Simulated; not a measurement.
# Ga2AsP (R3m): notebook

The runs below take Ga2AsP through single point, equation of state, with PBEsol.

Program: an electronic-structure code. These are calculated values, not measurements. Logs are shortened: lines on timing, memory, paths and dates and some standing lists are left out, and cuts for length are marked.

## (1) The structure

Symmetry: R3m, No. 160, trigonal system. Conventional cell: a = 3.930 Å, b = 3.930 Å, c = 19.252 Å, α = 90.00°, β = 90.00°, γ = 120.00°. As (site symmetry 3m) has 4 Ga at 2.42 to 2.45 Å as nearest neighbours. Ga (site symmetry 3m) is surrounded by 1 P at 2.36 Å and 3 As at 2.42 Å. Ga (site symmetry 3m) has 3 P at 2.39 Å and 1 As at 2.45 Å as nearest neighbours. P (site symmetry 3m) is surrounded by 4 Ga at 2.36 to 2.39 Å.

The cell comes from a database or a generator and needn't be the stable form of this composition.

## (2) Single point, PBEsol, 20.17 Å³/atom (volume scaled by 0.94)

Contents of input.yaml:

```yaml
crystal:
  lattice:
    - [1.9249939076, 1.1113957507, 6.286263525]
    - [-1.9249939076, 1.1113957507, 6.286263525]
    - [0.0, -2.2227915014, 6.286263525]
  atoms:
    - { symbol: As, position: [0.87506653, 0.87506653, 0.87506653] }
    - { symbol: Ga, position: [0.49750896, 0.49750896, 0.49750896] }
    - { symbol: Ga, position: [0.0024443, 0.0024443, 0.0024443] }
    - { symbol: P, position: [0.37498022, 0.37498022, 0.37498022] }
kpoints:
  mp_grid: { grid: [8, 8, 8] }
scf:
  occupations: { method: fermi_dirac, width: 0.05 }
hamiltonian:
  xc: pbesol
  pseudopotentials: { kind: all_electron, lapw: { basis_error: 0.002 } }
output:
  forces: true
  stress: true
  eigenvalues: true
```

Potentials or basis: all-electron LAPW, scalar-relativistic.

The run is started by

```bash
> dft run input.yaml --threads 2 --pin off --max-ram 6144MiB --backend cpu --events-out ev --progress --plain --runs-dir out
```

The program printed:

```text
Warning: RAYON_NUM_THREADS=2 ignored (pool sized by the plan → 2); use --threads N
LAPW: plane waves up to 9.093 Å⁻¹, error target 2.0e-3 eV per atom; small_component_spin mean_spin; P in spheres of 1.114 Å, 13 of its electrons in bands, Dirac shells []; Ga in spheres of 1.196 Å, 21 of its electrons in bands, Dirac shells []; As in spheres of 1.178 Å, 23 of its electrons in bands, Dirac shells [] (how accurate: hamiltonian.pseudopotentials.lapw.basis_error, Limitations)
Engine: dft, aarch64-unknown-linux-gnu
Pseudopotentials: kind: all_electron
Pseudopotential: As, LAPW, valence charge 23, lapw/all_electron/scalar/gaussian/As, Koelling and Harmon's equation, gaussian nucleus
Pseudopotential: Ga, LAPW, valence charge 21, lapw/all_electron/scalar/gaussian/Ga, Koelling and Harmon's equation, gaussian nucleus
Pseudopotential: P, LAPW, valence charge 13, lapw/all_electron/scalar/gaussian/P, Koelling and Harmon's equation, gaussian nucleus
Functional definition: PBEsol
  exchange = pbesol_x
  correlation = pbesol_c
Crystal: 4 atoms, lattice volume = 80.694 Å³
Basis set: ecut = 314.98978296225107 eV, 1033 PW (Γ), FFT grids on a1−a3, a2−a3, a3, exchange–correlation at level 2
Bands: 47, of which v1, the nominal top of the filled ones, is band 39 counted from 1 (38 counted from 0)
Symmetry: 6 space group operations
Space group: R3m (ITA 160), of the structure as read, at distance tolerance 4.3e-5 Å
k-points: 65 of 512 (time reversal used)
Non-local potential: As, projectors of the file, none
Non-local potential: Ga, projectors of the file, none
Non-local potential: P, projectors of the file, none
Initial density: superposition of atomic densities (chi_scale 0.1, normalization cell, long waves kept (reshape's long-wave potential 0.06 eV rms))
Initial wavefunctions: plane waves of lowest kinetic energy (no species holds an atomic orbital)
Functional: x = pbesol(κ = 0.804, μ = 0.12345679012345678), c = pbesol(β = 0.046)
iter 1 solved again at ethr=1.78e-3 eV; its pass at ethr=1.00e-1 eV (dr2=1.39e0 eV) is discarded
SCF iter   1: F=—  HF=-176496.111886 eV  |F-HF|=—  |Δ(HF+E_count)|=         —  Δρ=3.65e-2  dr2=1.39e0  ethr=1.78e-3  ⟨swp⟩=2.0  Hψ=19531  notcnv=0
preconditioner: auto → Resta (q_TF=auto, 2.713 Å⁻¹)  ε∞=3.6  [insulator: Δε(μ)=1.591 eV  Ē_g=15.267 eV  σ=0.050 eV  W_gap=1.00  n_scr=28 (ndim 8)  ℏωp=24.8 eV  f_vac=0.041  D(μ)=0.00/eV (n_scr^D=0)  ε∞_Penn≈3.6]
SCF iter   2: F=—  HF=-176495.729387 eV  |F-HF|=—  |Δ(HF+E_count)|=   3.82e-1  Δρ=1.99e-2  dr2=3.99e-1  ethr=1.78e-3  ⟨swp⟩=2.1  Hψ=8915  notcnv=0
SCF iter   3: F=—  HF=-176495.654001 eV  |F-HF|=—  |Δ(HF+E_count)|=   7.54e-2  Δρ=8.82e-3  dr2=8.79e-2  ethr=5.11e-4  ⟨swp⟩=2.0  Hψ=8912  notcnv=0
SCF iter   4: F=—  HF=-176495.611524 eV  |F-HF|=—  |Δ(HF+E_count)|=   4.25e-2  Δρ=3.08e-3  dr2=1.34e-2  ethr=1.13e-4  ⟨swp⟩=2.0  Hψ=8909  notcnv=0
iter 5 solved again at ethr=1.21e-6 eV; its pass at ethr=1.72e-5 eV (dr2=9.42e-4 eV) is discarded
SCF iter   5: F=—  HF=-176495.609793 eV  |F-HF|=—  |Δ(HF+E_count)|=         —  Δρ=8.90e-4  dr2=9.40e-4  ethr=1.21e-6  ⟨swp⟩=2.0  Hψ=14638  notcnv=0
the basis was enlarged: its passes take 80.5 KiB over the memory plan, 2 of 2 planned eigensolver slots
SCF iter   6: F=—  HF=-176495.610266 eV  |F-HF|=—  |Δ(HF+E_count)|=   4.74e-4  Δρ=3.70e-4  dr2=1.17e-4  ethr=1.20e-6  ⟨swp⟩=3.0  Hψ=8596  notcnv=0
SCF iter   7: F=—  HF=-176495.610374 eV  |F-HF|=—  |Δ(HF+E_count)|=   1.08e-4  Δρ=1.03e-4  dr2=9.44e-6  ethr=1.50e-7  ⟨swp⟩=3.0  Hψ=8804  notcnv=0
SCF iter   8: F=—  HF=-176495.610373 eV  |F-HF|=—  |Δ(HF+E_count)|=   1.04e-6  Δρ=3.91e-5  dr2=1.25e-6  ethr=1.21e-8  ⟨swp⟩=3.0  Hψ=8884  notcnv=0
SCF iter   9: F=—  HF=-176495.610376 eV  |F-HF|=—  |Δ(HF+E_count)|=   2.86e-6  Δρ=1.23e-5  dr2=2.07e-7  ethr=1.61e-9  ⟨swp⟩=3.0  Hψ=8958  notcnv=0
SCF iter  10: F=-176495.610376 eV  HF=-176495.610376 eV  |F-HF|=6.05e-8  |Δ(HF+E_count)|=   6.75e-7  Δρ=8.34e-6  dr2=4.55e-8  ethr=2.65e-10  ⟨swp⟩=3.0  Hψ=9071  notcnv=0
SCF 1 converged in 10 iterations: F = -176495.610376 eV  dr2 = 4.55e-8
SCF converged after 10 iterations
Free energy (F): -176495.610376 eV
Harris-Foulkes:  -176495.610376 eV  (|F-HF|=6.05e-8)
Internal energy: -176495.610375 eV  (E = F + TS)
E sigma→0 (E₀):  -176495.610376 eV
Entropy (-TS):   -0.000000 eV (-0.000 meV/atom)
Fermi energy:    10.404989 eV
--- Per-component energies (eV) ---
  E_band       = -3855.166542
  E_kinetic    = 179967.288666
  E_xc         = -6894.427231
  E_electrostatic = -349568.471811  (all electrons and nuclei)
  E_smearing   = -0.000000  (= −TS)
  E_closure    = 0.000000  (closes the sum)
  E_atoms      = -176476.740835  (free atoms, spherical and without spin; not in F)
  Σ components = -176495.610376   (vs F -176495.610376, Δ=0.00e0)
  Basis errors (estimates in eV, not in F): energy 6.6e-4 per atom: plane waves 5.9e-4 (3.6e-4 summed), levels above the bands 3.6e-63, relativity 2.5e-8, radial functions 7.1e-5, core shells 1.2e-10; eigenvalues (radial functions only) 1.8e-6; not estimated: angular momenta, meshes, grids; target (lapw.basis_error) 2.0e-3; muffin-tin radii P 1.114 Å, Ga 1.196 Å, As 1.178 Å
--- Forces (eV/Å), atoms counted from 1 ---
  atom   1  As    -0.00000000    -0.00000000     0.07478303
  atom   2  Ga     0.00000000     0.00000000    -0.02881865
  atom   3  Ga     0.00000000     0.00000000     0.02924739
  atom   4  P      0.00000000    -0.00000000    -0.07520938
  max |Σ_I F_I| component: 2.39e-6 eV/Å
--- Stress (GPa, compression-positive) ---
        4.901060       0.000000       0.000000
        0.000000       4.901060       0.000000
        0.000000       0.000000       4.984470
  P = ⅓ Tr σ = 4.9289 GPa (49.289 kbar)
--- Band table (eV; the first three rows and the last of 65) ---
  k-point 0: bands = ["-174.4675", "-157.9138", "-133.5402", "-133.4008", "-118.0334", "-118.0274", "-118.0274", "-108.6501", "-108.6501", "-108.6453", "-84.4494", "-84.4390", "-84.4390", "-84.3066", "-84.3066", "-84.2971", "-25.3009", "-25.2979", "-25.2979", "-25.2852", "-25.2852", "-5.1744", "-5.0918", "-5.0918", "-5.0147", "-5.0064", "-5.0064", "-4.9518", "-4.9518", "-4.8671", "-4.8671", "-3.3567", "-1.2070", "2.7091", "8.4319", "8.4319", "9.7234", "9.8264", "9.8264", "11.0959", "11.3355", "13.4343", "13.4343", "13.5431", "14.4061", "14.4061", "17.6137"]
  k-point 1: bands = ["-174.4675", "-157.9138", "-133.5402", "-133.4008", "-118.0334", "-118.0274", "-118.0274", "-108.6501", "-108.6501", "-108.6453", "-84.4494", "-84.4390", "-84.4390", "-84.3066", "-84.3066", "-84.2971", "-25.3008", "-25.2979", "-25.2977", "-25.2853", "-25.2851", "-5.1746", "-5.1008", "-5.0857", "-5.0138", "-5.0093", "-5.0042", "-4.9570", "-4.9472", "-4.8707", "-4.8670", "-3.1627", "-1.0803", "2.8395", "7.2457", "8.2010", "8.2628", "9.3708", "9.3795", "12.0447", "12.3821", "13.2552", "13.9949", "14.0593", "14.4179", "14.9925", "18.1280"]
  k-point 2: bands = ["-174.4675", "-157.9138", "-133.5402", "-133.4008", "-118.0334", "-118.0274", "-118.0274", "-108.6501", "-108.6501", "-108.6453", "-84.4494", "-84.4390", "-84.4390", "-84.3066", "-84.3066", "-84.2971", "-25.3004", "-25.2981", "-25.2973", "-25.2854", "-25.2846", "-5.1803", "-5.1195", "-5.0721", "-5.0199", "-5.0126", "-4.9986", "-4.9573", "-4.9367", "-4.8790", "-4.8657", "-2.6110", "-0.7528", "3.0837", "5.7119", "6.2483", "7.7529", "8.4967", "8.5799", "12.1235", "12.6562", "13.4990", "15.1469", "15.2522", "15.6145", "16.3433", "17.3329"]
  k-point 64: bands = ["-174.4675", "-157.9138", "-133.5402", "-133.4008", "-118.0334", "-118.0274", "-118.0274", "-108.6501", "-108.6501", "-108.6453", "-84.4494", "-84.4390", "-84.4390", "-84.3066", "-84.3066", "-84.2971", "-25.3009", "-25.2979", "-25.2979", "-25.2852", "-25.2852", "-5.1601", "-5.0894", "-5.0894", "-5.0408", "-5.0010", "-5.0010", "-4.9587", "-4.9587", "-4.8681", "-4.8681", "-2.6925", "-2.3906", "5.4188", "5.7166", "8.6964", "8.6964", "9.3142", "9.3142", "11.4241", "11.9107", "14.1343", "14.1343", "14.6791", "14.6791", "15.8117", "16.3802"]
```

Run time: 75 s. Hardware: 2 threads of Arm Neoverse V2, shared host; peak memory 0.69 GiB.

Results:

```yaml
Free_energy: -176495.6104 eV
Pressure: 4.9 GPa
Largest_force: 0.075 eV/Å
Band_gap_on_the_k_mesh: 1.20 eV, indirect (least direct gap 1.27 eV)
```

## (3) Single point, PBEsol, 20.60 Å³/atom (volume scaled by 0.96)

input.yaml, as its differences from that of step 2:

```diff
@@ -2,5 +2,5 @@
   lattice:
-    - [1.9249939076, 1.1113957507, 6.286263525]
-    - [-1.9249939076, 1.1113957507, 6.286263525]
-    - [0.0, -2.2227915014, 6.286263525]
+    - [1.9385506494, 1.1192227392, 6.3305344451]
+    - [-1.9385506494, 1.1192227392, 6.3305344451]
+    - [0.0, -2.2384454784, 6.3305344451]
   atoms:
```

Potentials or basis: all-electron LAPW, scalar-relativistic.

The run is started by

```bash
> dft run input.yaml --threads 2 --pin off --max-ram 6144MiB --backend cpu --events-out ev --progress --plain --runs-dir out
```

Wall time 74 s (2 threads of Arm Neoverse V2, shared host); peak memory 0.7 GiB.

The run converged. Its results:

- Free energy: -176495.6523 eV
- Pressure: 2.9 GPa
- Largest force: 0.056 eV/Å
- Band gap on the k mesh: 1.18 eV, direct

## (4) Single point, PBEsol, 21.03 Å³/atom (volume scaled by 0.98)

input.yaml, as its differences from that of step 3:

```diff
@@ -2,5 +2,5 @@
   lattice:
-    - [1.9385506494, 1.1192227392, 6.3305344451]
-    - [-1.9385506494, 1.1192227392, 6.3305344451]
-    - [0.0, -2.2384454784, 6.3305344451]
+    - [1.9519203867, 1.1269417607, 6.374194683]
+    - [-1.9519203867, 1.1269417607, 6.374194683]
+    - [0.0, -2.2538835213, 6.374194683]
   atoms:
```

The run is started by

```bash
> dft run input.yaml --threads 2 --pin off --max-ram 6144MiB --backend cpu --events-out ev --progress --plain --runs-dir out
```

Wall time 72 s (2 threads of Arm Neoverse V2, shared host); peak memory 0.68 GiB.

The run converged. Its results:

```
Free energy            : -176495.6743 eV
Pressure               : 1.2 GPa
Largest force          : 0.039 eV/Å
Band gap on the k mesh : 1.06 eV, direct
```

## (5) Single point, PBEsol, 21.46 Å³/atom

input.yaml, as its differences from that of step 4:

```diff
@@ -2,5 +2,5 @@
   lattice:
-    - [1.9519203867, 1.1269417607, 6.374194683]
-    - [-1.9519203867, 1.1269417607, 6.374194683]
-    - [0.0, -2.2538835213, 6.374194683]
+    - [1.965109438, 1.134556463, 6.4172648725]
+    - [-1.965109438, 1.134556463, 6.4172648725]
+    - [0.0, -2.269112926, 6.4172648725]
   atoms:
```

The run is started by

```bash
> dft run input.yaml --threads 2 --pin off --max-ram 6144MiB --backend cpu --events-out ev --progress --plain --runs-dir out
```

Wall time 71 s (2 threads of Arm Neoverse V2, shared host); peak memory 0.69 GiB.

The run converged. Its results:

```yaml
Free_energy: -176495.6781 eV
Pressure: -0.4 GPa
Largest_force: 0.023 eV/Å
Band_gap_on_the_k_mesh: 0.93 eV, direct
```

## (6) Single point, PBEsol, 21.89 Å³/atom (volume scaled by 1.02)

input.yaml, as its differences from that of step 5:

```diff
@@ -2,5 +2,5 @@
   lattice:
-    - [1.965109438, 1.134556463, 6.4172648725]
-    - [-1.965109438, 1.134556463, 6.4172648725]
-    - [0.0, -2.269112926, 6.4172648725]
+    - [1.9781237871, 1.1420703009, 6.4597645539]
+    - [-1.9781237871, 1.1420703009, 6.4597645539]
+    - [0.0, -2.2841406019, 6.4597645539]
   atoms:
```

Potentials or basis: all-electron LAPW, scalar-relativistic.

The run is started by

```bash
> dft run input.yaml --threads 2 --pin off --max-ram 6144MiB --backend cpu --events-out ev --progress --plain --runs-dir out
```

Wall time 70 s (2 threads of Arm Neoverse V2, shared host); peak memory 0.68 GiB.

The run converged. Its results:

- Free energy: -176495.6660 eV
- Pressure: -1.8 GPa
- Largest force: 0.009 eV/Å
- Band gap on the k mesh: 0.79 eV, direct

## (7) Single point, PBEsol, 22.32 Å³/atom (volume scaled by 1.04)

input.yaml, as its differences from that of step 6:

```diff
@@ -2,5 +2,5 @@
   lattice:
-    - [1.9781237871, 1.1420703009, 6.4597645539]
-    - [-1.9781237871, 1.1420703009, 6.4597645539]
-    - [0.0, -2.2841406019, 6.4597645539]
+    - [1.9909691066, 1.1494865497, 6.5017122524]
+    - [-1.9909691066, 1.1494865497, 6.5017122524]
+    - [0.0, -2.2989730993, 6.5017122524]
   atoms:
```

The run is started by

```bash
> dft run input.yaml --threads 2 --pin off --max-ram 6144MiB --backend cpu --events-out ev --progress --plain --runs-dir out
```

It took 69 s on 2 threads of Arm Neoverse V2, shared host; peak memory 0.68 GiB.

Results (log left out):

| Item | Value |
| --- | --- |
| Free energy | -176495.6395 eV |
| Pressure | -3.1 GPa |
| Largest force | 0.007 eV/Å |
| Band gap on the k mesh | 0.65 eV, direct |

## (8) Single point, PBEsol, 22.75 Å³/atom (volume scaled by 1.06)

input.yaml, as its differences from that of step 7:

```diff
@@ -2,5 +2,5 @@
   lattice:
-    - [1.9909691066, 1.1494865497, 6.5017122524]
-    - [-1.9909691066, 1.1494865497, 6.5017122524]
-    - [0.0, -2.2989730993, 6.5017122524]
+    - [2.0036507804, 1.1568083174, 6.5431255489]
+    - [-2.0036507804, 1.1568083174, 6.5431255489]
+    - [0.0, -2.3136166349, 6.5431255489]
   atoms:
```

The run is started by

```bash
> dft run input.yaml --threads 2 --pin off --max-ram 6144MiB --backend cpu --events-out ev --progress --plain --runs-dir out
```

It took 65 s on 2 threads of Arm Neoverse V2, shared host; peak memory 0.68 GiB.

It converged, with:

- Free energy: -176495.6001 eV
- Pressure: -4.2 GPa
- Largest force: 0.019 eV/Å
- Band gap on the k mesh: 0.51 eV, direct

## (9) Equation of state, PBEsol

Potentials or basis: all-electron LAPW, scalar-relativistic.

This step only gathers the single runs of the series.

What came out:

| Item | Value |
| --- | --- |
| Equilibrium volume | 21.34 Å³/atom |
| Bulk modulus at fixed shape and positions | 77 GPa |
| Pressure derivative of the bulk modulus | 4.6 |

Energy against volume, from the lowest point:
| volume (Å³/atom) | energy (meV/atom) |
| --- | --- |
| 20.174 | 16.94 |
| 20.603 | 6.46 |
| 21.032 | 0.97 |
| 21.461 | 0.00 |
| 21.890 | 3.04 |
| 22.320 | 9.67 |
| 22.749 | 19.50 |

Caveat: the cell was scaled at fixed shape and fractional positions, which overstates the stiffness of a crystal with free parameters, most of all of layers and chains.
